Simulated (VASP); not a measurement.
Write the native input for VASP 6.6.1 that does the following.

```yaml
Task: relaxation of cell and atoms
Functional: LDA
Potentials_or_basis: VASP PAW LDA potentials, release 64 (Zr_sv, Sn_d)
Cutoff: 600 eV
k_mesh: 8 × 8 × 8
Occupations: methfessel-paxton, width 0.1 eV
Spin: no spin polarisation
Further_INCAR_settings: ALGO = Normal; EDIFF = 1e-07; IBRION = 2; EDIFFG = -0.005; NSW = 90; ISIF = 3
```

The structure of ZrSn2 lies in POSCAR:

```
ZrSn2                                   
1.0
    0.0000000000      4.7367691590      4.9204689904
    2.7875886503      0.0000000000      4.9204689904
    2.7875886503      4.7367691590      0.0000000000
  Zr              Sn            
     2     4
Direct
     0.5000000000000000    0.5000000000000000    0.5000000000000000
     0.7500000000000000    0.7500000000000000    0.7500000000000000
     0.0811753776011257    0.4188246223988742    0.0811753776011257
     0.8311753776011257    0.1688246223988743    0.8311753776011257
     0.4188246223988742    0.0811753776011257    0.4188246223988742
     0.1688246223988743    0.8311753776011257    0.1688246223988743
```

The cell comes from a database or a generator and needn't be the stable form of this composition.

One way to write it, as run:

INCAR

```
SYSTEM = ZrSn2
PREC = Accurate
ENCUT = 600
EDIFF = 1E-7
ISMEAR = 1
SIGMA = 0.1
LREAL = .False.
LASPH = .True.
NELM = 80
ALGO = Normal
ISIF = 3
LWAVE = .False.
LCHARG = .False.
GGA = CA
IBRION = 2
NSW = 90
EDIFFG = -0.005
KPAR = 2
```

KPOINTS

```
Automatic mesh
0
Gamma
  8 8 8
  0 0 0
```

Potentials or basis: VASP PAW LDA potentials, release 64 (Zr_sv, Sn_d).

Run with:

```sh
$ cat potpaw_LDA.64/Zr_sv/POTCAR potpaw_LDA.64/Sn_d/POTCAR > POTCAR
$ mpirun -np 2 vasp_std > vasp.out
```

Results of the run:

```yaml
Pressure_after_relaxing: 0.0 GPa
Largest_force_after_relaxing: 0.003 eV/Å
Band_gap_on_the_k_mesh: none (metal or under the smearing width)
```

Caveat: the relaxation stopped at its first step, so nothing moved.

It took 7.4 min on 2 MPI ranks on AMD EPYC 7R13 Processor (Zen 3), on a shared host, peak memory 0.64 GiB a rank.
